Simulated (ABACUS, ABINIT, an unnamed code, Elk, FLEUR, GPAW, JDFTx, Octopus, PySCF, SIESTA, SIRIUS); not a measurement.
Li2S: 12 runs at one level of theory

```xyz
3
Lattice="0.0000 2.8445 2.8445 2.8445 0.0000 2.8445 2.8445 2.8445 0.0000" Properties=species:S:1:pos:R:3 pbc="T T T"
S     0.0000    0.0000    0.0000
Li    4.2668    4.2668    4.2668
Li    1.4223    1.4223    1.4223
```

Alike in all runs: functional PBEsol; k mesh 8 × 8 × 8; occupations fermi-dirac, width 0.05 eV; no spin polarisation; no spin-orbit coupling. Pressure is positive in compression and, in plane waves, holds the error of the finite cutoff.

```
                                                                                      program and potentials  plane-wave cutoff (eV)                                                                          notes  band gap (eV)  pressure (GPa)
                                                                       Elk, all-electron APW+lo, large basis                       -                                                                              -           3.22               -
SIESTA, files PseudoDojo sr-pbesol-0.4.1-standard, DZP (energy shift 0.003 Ry; two zetas on semicore shells)                       -                           atomic basis; 4 valence electrons an atom on average           3.29            0.39
                                              SIRIUS, PseudoDojo 0.4.1 PBEsol standard (scalar relativistic)                    1030                                         4 valence electrons an atom on average           3.22           -0.74
                                              JDFTx, PseudoDojo-SR-PBEsol-0.4.1-standard with smoothed tails                    1007                                         4 valence electrons an atom on average           3.22           -0.75
                                                 ABACUS, PseudoDojo NC SR 0.4.1 PBEsol standard, plane waves                    1007                                         4 valence electrons an atom on average           3.22           -0.75
                                                                                  FLEUR, all-electron, FLAPW                       -                                                                              -           3.22               -
                                                               SIRIUS, all-electron FP-LAPW, apw+lo standard                       -                                                                              -           3.22               -
                                                         Octopus, pseudodojo_pbesol (PseudoDojo 0.4, PBEsol)                       -                                         4 valence electrons an atom on average           3.22               -
                                                           GPAW, PAW data sets generated for this functional                     800                                      2.67 valence electrons an atom on average           3.21           -0.56
                                                             ABINIT, PseudoDojo NC SR PBEsol v0.4.1 standard                    1007                                         4 valence electrons an atom on average           3.22           -0.75
                                                     PySCF, DZVP-MOLOPT-SR/GTH-PBE (potentials made for PBE)                       -  atomic basis; potentials made for PBE; 4 valence electrons an atom on average           3.63               -
                                                             unnamed, all-electron LAPW, scalar-relativistic                       -                                                                              -           3.22           -0.76
```

The band gap spans 3.21 (GPAW, PAW data sets generated for this functional) to 3.63 eV (PySCF, DZVP-MOLOPT-SR/GTH-PBE (potentials made for PBE)), with all-electron results at 3.22. The pressure spans -0.76 (unnamed code, all-electron LAPW, scalar-relativistic) to 0.39 GPa (SIESTA, files PseudoDojo sr-pbesol-0.4.1-standard, DZP (energy shift 0.003 Ry; two zetas on semicore shells)), with all-electron results at -0.76. The band gap of PySCF, DZVP-MOLOPT-SR/GTH-PBE (potentials made for PBE) lies far from the others; the cause wasn't traced. The gap is indirect and read on the mesh alone. Rows in atomic bases carry the error of their basis and grid, which can be large.

Differences between rows come from potentials, basis sets and numerical settings, since the functional is the same but for its coding. Runs on potential files found faulty are left out.

Timing (inputs of 3 atoms): PBEsol single point in the unnamed code, 0.8 s on 2 threads. The hosts were shared with other jobs. The unnamed code was a development build.
